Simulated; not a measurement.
Steps from a short run of molecular dynamics on a 2×2×1 supercell (12 atoms) of ZrSe2 (P-3m1), relaxed with r2SCAN+rVV10; forces from r2SCAN, 3×3×2 mesh, Fermi-Dirac smearing of 0.069 eV, constant energy and volume (NVE), started at 800 K. Computed, non-magnetic; the trajectory is short and the cell small, so nothing here is a converged average.

Cell vectors in Å:
```
 7.5788  0.0000  0.0000
-3.7894  6.5634  0.0000
 0.0000  0.0000  6.1807
```

Question: At 6 fs the positions in Å are
```
Zr  -0.008   0.001   0.022
Se   0.000   2.183   1.577
Se   1.915   1.087   4.577
Zr  -1.860   3.304  -0.002
Se  -1.914   5.480   1.560
Se  -0.020   4.363   4.618
Zr   3.746   0.011  -0.003
Se   3.783   2.186   1.592
Se   5.709   1.074   4.611
Zr   1.899   3.275  -0.011
Se   1.894   5.470   1.574
Se   3.804   4.379   4.607
```
What are the forces, and how far does the free energy (smearing included) lie above that of step 0, with the atoms on their sites?

Answer: 3.3 meV an atom; forces in eV/Å:
```
Zr  -0.278  -0.022  -0.226
Se   0.030   0.086  -0.090
Se  -0.081   0.070   0.262
Zr  -0.323  -0.345   0.001
Se   0.185  -0.108   0.144
Se   0.138   0.065  -0.050
Zr   0.394   0.218   0.035
Se  -0.023  -0.026  -0.337
Se  -0.145   0.098   0.194
Zr   0.221   0.056   0.101
Se  -0.019  -0.056  -0.204
Se  -0.098  -0.036   0.170
```

Question: At 21 fs positions (Å), velocities (Å/fs) and forces (eV/Å) are
```
Zr -0.0332  0.0028  0.0722   -0.0023  0.0001  0.0029   -0.8334 -0.0900 -0.6613
Se  0.0023  2.1727  1.5974    0.0002 -0.0005  0.0012    0.0848  0.2873 -0.1636
Se  1.9621  1.0717  4.4963    0.0030 -0.0008 -0.0049   -0.2527  0.2780  0.6244
Zr -1.7831  3.3514 -0.0079    0.0045  0.0025 -0.0003   -1.1356 -1.0758  0.2245
Se -1.9566  5.5029  1.5422   -0.0024  0.0013 -0.0007    0.6125 -0.3783  0.5829
Se -0.0641  4.3340  4.6308   -0.0025 -0.0017  0.0005    0.6876  0.3553 -0.4645
Zr  3.6476  0.0424 -0.0103   -0.0058  0.0025 -0.0004    1.2582  0.5185  0.1412
Se  3.7673  2.1817  1.6419   -0.0012 -0.0004  0.0027   -0.1476 -0.1204 -0.8741
Se  5.7677  1.0272  4.6122    0.0036 -0.0029  0.0004   -0.4738  0.3406  0.3183
Zr  1.9147  3.2594 -0.0361    0.0014 -0.0009 -0.0015    0.5834  0.2081  0.3049
Se  1.8920  5.4701  1.5832   -0.0002 -0.0001  0.0003   -0.0839 -0.2032 -0.4149
Se  3.8368  4.3862  4.5981    0.0020  0.0004 -0.0003   -0.2995 -0.1200  0.3822
```
Where are the atoms one step (1.5 fs) later, and what forces do they feel?

Answer:
```
Zr -0.0367  0.0029  0.0764   -0.8607 -0.0975 -0.6882
Se  0.0026  2.1721  1.5992    0.0891  0.3034 -0.1705
Se  1.9666  1.0705  4.4890   -0.2697  0.2986  0.6499
Zr -1.7765  3.3550 -0.0083   -1.2091 -1.1309  0.2620
Se -1.9601  5.5048  1.5412    0.6469 -0.4008  0.6125
Se -0.0678  4.3315  4.6316    0.7502  0.3898 -0.5100
Zr  3.6391  0.0461 -0.0109    1.3281  0.5202  0.1517
Se  3.7656  2.1811  1.6458   -0.1578 -0.1271 -0.9118
Se  5.7730  1.0229  4.6128   -0.5058  0.3652  0.3133
Zr  1.9169  3.2581 -0.0382    0.5972  0.2228  0.3173
Se  1.8917  5.4699  1.5835   -0.0938 -0.2168 -0.4219
Se  3.8398  4.3868  4.5977   -0.3147 -0.1270  0.3957
```
The temperature goes from 532.1 to 502.0 K.

Question: At 27 fs the positions in Å are
```
Zr  -0.048   0.003   0.088
Se   0.004   2.171   1.604
Se   1.979   1.067   4.468
Zr  -1.759   3.364  -0.009
Se  -1.970   5.510   1.539
Se  -0.078   4.325   4.633
Zr   3.615   0.058  -0.012
Se   3.760   2.179   1.656
Se   5.788   1.011   4.615
Zr   1.924   3.254  -0.044
Se   1.891   5.469   1.584
Se   3.848   4.388   4.597
```
What are the forces, and how far does the free energy (smearing included) lie above that of step 0, with the atoms on their sites?

Answer: 45.8 meV an atom; forces in eV/Å:
```
Zr  -0.900  -0.122  -0.744
Se   0.100   0.345  -0.191
Se  -0.320   0.358   0.717
Zr  -1.404  -1.266   0.377
Se   0.736  -0.459   0.677
Se   0.928   0.489  -0.635
Zr   1.512   0.491   0.181
Se  -0.181  -0.141  -1.005
Se  -0.602   0.439   0.281
Zr   0.611   0.265   0.342
Se  -0.127  -0.255  -0.428
Se  -0.354  -0.145   0.427
```

Cost: the r2SCAN dynamics run behind this (12 atoms in its input) was stopped at its time limit after 7.6 min of wall time on 4 threads of Arm Neoverse N1, with a peak memory of 1.9 GiB. The command was `dft run input.yaml --threads 4 --pin off --max-ram 3686MiB --backend cpu --events-out ev --progress --plain --runs-dir out`. The host was shared, and the program was a development build.
